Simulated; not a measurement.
Gd on a Mg site in MgO

Computed with a plane-wave PAW code (scalar-relativistic, PAW set soft_2): PBE, collinear spin, 420 eV cutoff, k-mesh 2×2×2 shifted by half a step.

The relaxed host crystal (Kohn–Sham gap 4.46 eV over the whole zone):

```
Mg O
1.0
     0.00000    2.12679    2.12679
     2.12679    0.00000    2.12679
     2.12679    2.12679    0.00000
Mg O
1 1
Direct
  0.00000 0.00000 0.00000
  0.50000 0.50000 0.50000
```

Supercell of 32 atoms, rows of the matrix [[-1,3,-1],[3,-1,-1],[-1,-1,-1]] times the cell vectors; Gd on a Mg site at (0.000, 0.000, 0.000) in fractions of the cell above. Atoms are relaxed at the host's cell; charged cells sit in a uniform background.

How does the lattice relax around the defect, and where do the electrons go?

Distances from the Gd atom (Å), by shell of the perfect crystal:

```csv
shell,perfect crystal,charge +1,charge 0
6 O,2.13,2.23,2.25
```

| charge | moment of the cell (μB) | moment on Gd (μB) | 4f electrons on Gd | gap of the cell on the mesh (eV) | carriers |
| --- | --- | --- | --- | --- | --- |
| +1 | 7.00 | 6.73 | 7.2 | 4.15 | none in the bands |
| 0 | 7.28 | 6.41 | 7.4 | 0.00 | in a band of the host or near its edge |

On this mesh the host's own supercell has a gap of 5.90 eV.

What do these numbers say about the valence and the carriers?

The moment on Gd matches Gd3+ (4f7) at charge +1. At charge 0 the 4f count on Gd is 0.3 higher than at +1: part of the added electron fills a 4f level at the band edge, which lies too low without a U, and no level is taken from that state.

No formation energy is given, since the neutral cell holds a carrier in a band.

Caveats: open f or d shells may hold a state above the lowest; at charge +1: Gd without a U keeps its half-filled shell, but its 4f levels lie too near the Fermi level; at charge 0: part of an electron has entered Gd's empty 4f levels, which lie too low without a U; semilocal functionals make gaps too small, which shifts levels too; small supercell, so energies and levels can be off by tenths of an eV; the atoms kept the symmetry of the start, so a distorted state could lie lower.

Timing: 6 of the runs behind this needed 0.74 to 28 s of wall time each (median 3.8 s), on 8 threads of Arm Neoverse V1. For example: PBE cell relaxation (2 atoms), 1.8 s; PBE single point (32 atoms), 3 s; PBE phonon run, 4.7 s; PBE relaxation (2 runs, 32 atoms), 16 to 28 s each. Launch command: `dft run input.yaml --threads 8 --pin off --max-ram 16384MiB --backend cpu --events-out ev --progress --plain --runs-dir out`. The times give a sense of scale, and aren't a controlled comparison. The machines were shared with other jobs. The program was a development build.
